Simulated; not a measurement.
Varying the input for Rb$_{2}$PdC$_{2}$

The reference input for the program (plane-wave DFT with PAW):

```yaml
crystal:
  lattice:
    - [5.35809969, 0.0, 0.0]
    - [-2.679049845, 4.6402504475, 0.0]
    - [0.0, 0.0, 5.2888]
  atoms:
    - { symbol: Rb, position: [0.3333333333, 0.6666666667, 0.2775] }
    - { symbol: Rb, position: [0.6666666667, 0.3333333333, 0.7225] }
    - { symbol: Pd, position: [0.0, 0.0, 0.0] }
    - { symbol: C, position: [0.0, 0.0, 0.3809] }
    - { symbol: C, position: [0.0, 0.0, 0.6191] }
basis:
  ecutwfc: 420
kpoints:
  mp_grid: { grid: [3, 3, 4] }
hamiltonian:
  xc: pbe
scf:
  occupations: { method: gaussian, width: 0.1 }
output:
  forces: true
  stress: true
  eigenvalues: true
```

Command:

```bash
dft run input.yaml --threads 1 --pin off --max-ram 1331MiB --backend cpu --events-out ev --progress --plain --runs-dir out
```

The run converges in 7 SCF iterations on 10 irreducible k-points: pressure 1.12 GPa, largest force 0.681 eV/Å, gap on the sampled k-points 1.84 eV.

These settings were drawn at random to show what each does; none of the numbers is a converged property of the crystal. Each trial's input is given as a difference from the reference's; energies are extrapolated to zero smearing where there is one, and pressure is positive in compression. Charged cells sit in a uniform background, and their pressures hang on that convention.

**Question.** Trial 1:

```diff
 basis:
+  xc_grid: 3
 kpoints:
-  mp_grid: { grid: [3, 3, 4] }
+  mp_grid: { grid: [2, 1, 5] }
 hamiltonian:
+  dispersion: none
 output:
+  polarization: {}
```

What happens?

**Answer.** The program refuses the input:

```text
Error: output.polarization with scf.occupations: <smearing|tetrahedron|explicit> — the Berry phase is that of a manifold of filled bands, the same in number at every k-point — a smearing, tetrahedron or explicit fill defines no such manifold; use scf.occupations.method: fixed on an insulating deck
```

Next try, with these keys changed back:

```diff
 kpoints:
-  mp_grid: { grid: [2, 1, 5] }
+  mp_grid: { grid: [3, 3, 4] }
```

The message stays the same; the change is kept.

Next try, with these keys changed back:

```diff
 output:
-  polarization: {}
```

The run converges in 7 SCF iterations on 10 irreducible k-points: pressure 1.12 GPa, largest force 0.681 eV/Å, gap on the sampled k-points 1.84 eV.

**Question.** Trial 2:

```diff
 scf:
+  max_iter: 80
+  convergence: { dr2_threshold: "1e-10 eV" }
```

What does the program give?

**Answer.** The run converges in 9 SCF iterations on 10 irreducible k-points: the reference's energy to 0.01 meV per atom, pressure 1.12 GPa, largest force 0.681 eV/Å, gap on the sampled k-points 1.84 eV.

**Question.** Trial 3:

```diff
-basis:
-  ecutwfc: 420
+basis: {}
 kpoints:
-  mp_grid: { grid: [3, 3, 4] }
+  mp_grid: { kspacing: 0.7 }
 hamiltonian:
+  pseudopotentials: { kind: nc }
 scf:
-  occupations: { method: gaussian, width: 0.1 }
+  occupations: { method: cold }
+  mixing:
+    algorithm: broyden
+    beta: 0.46
+    ndim: 2
+    preconditioner: kerker_dos
+  initial_density: { chi_scale: 0, normalization: atom }
+  max_iter: 79
```

What does the program give?

**Answer.** The run converges in 12 SCF iterations on 4 irreducible k-points: at 1116 eV, the cutoff that these potentials take when none is typed, pressure 1.57 GPa, largest force 0.236 eV/Å, gap on the sampled k-points 1.51 eV.

**Question.** Trial 4:

```diff
+total_charge: -0.5
 basis:
-  ecutwfc: 420
+  ecutwfc: 370
 hamiltonian:
-  xc: pbe
+  xc: revpbe
+  dispersion: mbd
 scf:
+  max_iter: 71
 output:
-  forces: true
+  forces: false
```

How does this run end?

**Answer.** The program refuses the input:

```text
Error: YAML parse error: error: line 19 column 15: hamiltonian.dispersion: `mbd` is not `none`, `rvv10`, `d3bj`, `d3bjatm`, `d4` or a map `{method: …, s8: …, a1: …, a2_bohr: …}` (numbers without units, a2 in bohr) or `{method: …, functional: …}`
```

Next try, with these keys changed back:

```diff
 hamiltonian:
-  dispersion: mbd
```

The run converges in 9 SCF iterations on 10 irreducible k-points: pressure 0.96 GPa (with the neutralising background of the charged cell), no gap. It warns that the cutoff lies under the recommended one, 420 eV for these potentials.

**Question.** Trial 5:

```diff
 basis:
-  ecutwfc: 420
+  ecutwfc: "37 Ry"
 kpoints:
-  mp_grid: { grid: [3, 3, 4] }
+  mp_grid: { grid: [3, 3, 1] }
 hamiltonian:
-  xc: pbe
+  xc: lda
 scf:
-  occupations: { method: gaussian, width: 0.1 }
+  occupations: { method: fermi_dirac, width: "100 K" }
+  n_extra_bands: 12
+  convergence: { dr2_threshold: "1e-4 eV" }
```

How does this run end?

**Answer.** The run converges in 6 SCF iterations on 3 irreducible k-points: pressure -4.74 GPa, largest force 4.574 eV/Å, gap on the sampled k-points 3.09 eV. It warns that the SCF threshold is loose for the forces; that the SCF threshold is loose for the stress.

**Question.** Trial 6:

```diff
 kpoints:
-  mp_grid: { grid: [3, 3, 4] }
+  mp_grid: { grid: [3, 3, 1] }
 hamiltonian:
-  xc: pbe
+  xc: revpbe
 scf:
-  occupations: { method: gaussian, width: 0.1 }
+  occupations: { method: fermi_dirac, width: "100 K" }
```

What does the program give?

**Answer.** The run converges in 7 SCF iterations on 3 irreducible k-points: pressure 0.09 GPa, largest force 4.651 eV/Å, gap on the sampled k-points 3.31 eV. Forces of revPBE on these PAW sets can be off by 10 %.

**Question.** Trial 7 (volume scaled):

```diff
 crystal:
   lattice:
-    - [5.35809969, 0.0, 0.0]
-    - [-2.679049845, 4.6402504475, 0.0]
-    - [0.0, 0.0, 5.2888]
+    - [5.6620207771, 0.0, 0.0]
+    - [-2.8310103886, 4.9034538298, 0.0]
+    - [0.0, 0.0, 5.5887902837]
 basis:
-  ecutwfc: 420
+  ecutwfc: "18 Ry"
 kpoints:
-  mp_grid: { grid: [3, 3, 4] }
+  mp_grid: { kspacing: 0.94 }
```

What does the program give?

**Answer.** The run converges in 8 SCF iterations on 4 irreducible k-points: energy 783 meV per atom above the reference, pressure -4.27 GPa (unreliable at so low a cutoff), largest force 2.305 eV/Å (unreliable too), gap on the sampled k-points 1.49 eV. It warns that the cutoff lies under the recommended one, 420 eV for these potentials.

**Question.** Trial 8:

```diff
 basis:
-  ecutwfc: 420
+  ecutwfc: 360
 scf:
+  self_checks: high
```

How does this run end?

**Answer.** The run converges in 7 SCF iterations on 10 irreducible k-points: energy 10.0 meV per atom above the reference, pressure 1.15 GPa, largest force 0.724 eV/Å, gap on the sampled k-points 1.84 eV. It warns that the cutoff lies under the recommended one, 420 eV for these potentials.

**Question.** Trial 9:

```diff
 crystal:
   lattice:
-    - [5.35809969, 0.0, 0.0]
-    - [-2.679049845, 4.6402504475, 0.0]
-    - [0.0, 0.0, 5.2888]
+    - [5.0993310986, 0.0, 0.0]
+    - [-2.5496655493, 4.4161502737, 0.0]
+    - [0.0, 0.0, 5.0333782264]
-basis:
-  ecutwfc: 420
+basis: {}
 kpoints:
-  mp_grid: { grid: [3, 3, 4] }
+  mp_grid: { grid: [3, 3, 1] }
 hamiltonian:
-  xc: pbe
+  xc: pbesol
 scf:
+  max_iter: 70
+md:
+  n_steps: 4
+  timestep: 1.0
+  ensemble: nvt_langevin
```

How does this run end?

**Answer.** The program refuses the input:

```text
Error: invalid value for `md.temperature`: is required — the nvt_* ensembles, npt_langevin and the maxwell_boltzmann velocity draw need a target temperature in K
```

Next try, with these keys changed back:

```diff
-md:
-  n_steps: 4
-  timestep: 1.0
-  ensemble: nvt_langevin
```

The run converges in 8 SCF iterations on 3 irreducible k-points: pressure 6.16 GPa, largest force 9.296 eV/Å, gap on the sampled k-points 3.32 eV.

**Question.** Trial 10:

```diff
 crystal:
   atoms:
-    - { symbol: Pd, position: [0.0, 0.0, 0.0] }
+    - { symbol: Pd, position: [0.0, 0.0, 0.0], spin: 3.0 }
 basis:
-  ecutwfc: 420
+  ecutwfc: 480
 kpoints:
-  mp_grid: { grid: [3, 3, 4] }
+  mp_grid: { grid: [3, 3, 1] }
 scf:
+  lower_state_search: "off"
 output:
+  populations: true
+magnetization:
+  spin_polarized: true
+  magnetic_field: 1
```

How does this run end?

**Answer.** The run converges in 14 SCF iterations on 3 irreducible k-points: pressure -1.22 GPa, largest force 4.559 eV/Å, gap on the sampled k-points 3.18 eV, cell moment 0.00 μB (in the typed magnetic field). It warns that the starting moments were lost.

**Question.** Trial 11:

```diff
 hamiltonian:
+  hubbard: { sites: [{ species: C, l: d }], projectors: atomic }
 scf:
+  max_iter: 72
```

How does this run end?

**Answer.** The program refuses the input:

```text
Error: inconsistent input (hamiltonian.hubbard.sites[].l, hamiltonian.hubbard.sites[].shell): the file of C doesn't list 3d, and it can't be added: PBE doesn't bind the shell 3d of the free atom, whose level lies at +0.72 eV. Type an atom or ion with it (hamiltonian.pseudopotentials.projection_atoms), take another file or name another shell
```

**Question.** Trial 12:

```diff
 basis:
-  ecutwfc: 420
+  ecutwfc: 300
 scf:
-  occupations: { method: gaussian, width: 0.1 }
+  occupations: { method: tetrahedron_uncorrected }
+  self_checks: high
```

What does the program give?

**Answer.** The run converges in 7 SCF iterations on 10 irreducible k-points: energy 96.1 meV per atom above the reference, pressure 1.20 GPa, largest force 0.957 eV/Å, gap on the sampled k-points 1.85 eV. It warns that the printed bands weren't solved further after the SCF; that the cutoff lies under the recommended one, 420 eV for these potentials.

Run times: 15 of the runs behind this needed 2.5 to 15 s of wall time each (median 4.8 s), on one thread (processor not recorded). Of these: LDA single point, 4.6 s; PBEsol single point, 4.6 s; PBE single point (8 runs), 3.9 to 15 s each; revPBE single point (2 runs), 4.7 to 8.8 s each. The times give a sense of scale, and aren't a controlled comparison. The program was a development build.
